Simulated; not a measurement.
SnO2: the effect of functional

Crystal: SnO2.

```xyz
3
Lattice="1.5841 0.9146 4.7026 -1.5841 0.9146 4.7026 0.0000 -1.8291 4.7026" Properties=species:S:1:pos:R:3 pbc="T T T"
Sn    0.0000    0.0000    7.0539
O     0.0000    0.0000   10.7618
O     0.0000    0.0000    3.3459
```

Measurements of this composition are mostly on another form, of space group No. 136.

The cell isn't the ideal one: volume scaled by 0.94.

Alike in all runs:

```yaml
Program: an electronic-structure code
Task: single point
Potentials_or_basis: all-electron LAPW, scalar-relativistic
Cutoff: 369 eV (chosen from the basis error)
Basis_error_allowed: 0.002 eV/atom
k_mesh: 10 × 10 × 10
Occupations: fermi-dirac, width 0.05 eV
Spin: no spin polarisation
```

| functional | gap on the mesh (eV) | pressure (GPa) |
| --- | --- | --- |
| LDA | 2.19 | -0.1 |
| PBEsol | 2.28 | 4.3 |
| r2SCAN | ? | ? |

**Question.** What does the run with functional r2SCAN give?

**Answer.** gap on the mesh 2.90 eV; pressure 2.6 GPa.

Caveats: spin-orbit coupling is left out, which moves the levels of the heavy elements.

A k mesh can miss the band edges.

Runs at the PBE level aren't shown here.

Wall time of the runs with 3 atoms in the input: r2SCAN single point, 29 s; PBEsol single point, 30 s; LDA single point, 32 s. They ran on 2 threads of Intel Xeon at 2.7 GHz. The times give a sense of scale, and aren't a controlled comparison. The hosts were shared, so the times are rough. The program was a development build.
